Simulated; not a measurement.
# Au: from pressures at one cell to lattice constants

```xyz
2
Lattice="2.9000 0.0000 0.0000 -1.4500 2.5115 0.0000 0.0000 0.0000 4.8800" Properties=species:S:1:pos:R:3 pbc="T T T"
Au    0.0000    1.6743    3.6600
Au    1.4500    0.8372    1.2200
```

The cell is COD entry 1545302, as deposited and not checked against the literature; nothing was relaxed.

Spin–orbit coupling is left out, though it moves levels of the heavy atoms by tenths of an eV or more.

All-electron LAPW, scalar-relativistic.

Numerical set-up: a Γ-centred 14×14×8 k mesh, Fermi–Dirac smearing of 0.03 eV, basis error target 0.5 meV/atom, no spin polarisation.

With PBE, a Birch–Murnaghan fit over five volumes gives V0 = 18.02 Å³/atom, B0 = 135.6 GPa and B0′ = 5.80. At the listed cell (17.77 Å³/atom) the functionals give these pressures:

```json
{"functional": "PBE", "P (GPa)": "1.98"}
{"functional": "LDA", "P (GPa)": "-10.70"}
{"functional": "PBEsol", "P (GPa)": "-6.39"}
{"functional": "r²SCAN", "P (GPa)": "-1.42"}
```

(1) Taking the stiffness at this cell, B = B0 + B0′P = 147.1 GPa, to hold for all functionals, estimate each one's zero-pressure volume for this shape.

Answers

(1) Murnaghan's form from the cell, V0 = V (1 − B0′P/B)^(−1/B0′), gives LDA 16.72, PBEsol 17.10, r²SCAN 17.60 Å³/atom, against 18.02 for PBE; in length, LDA -2.5 %, PBEsol -1.7 %, r²SCAN -0.8 % from PBE. Each functional's own stiffness differs, by 20 to 30 % at times, and the shifts of volume are uncertain by as much.

Timing: 15 timed runs behind this (inputs of 2 atoms) needed 53 to 78 s of wall time each (median 61 s), on one thread of Arm Neoverse V1 or Arm Neoverse V2 (where recorded). Launch command of the longest: `dft run input.yaml --threads 1 --pin off --max-ram 2048MiB --backend cpu --events-out ev --progress --plain --runs-dir out`. Some hosts were shared with other jobs. The program was a development build.
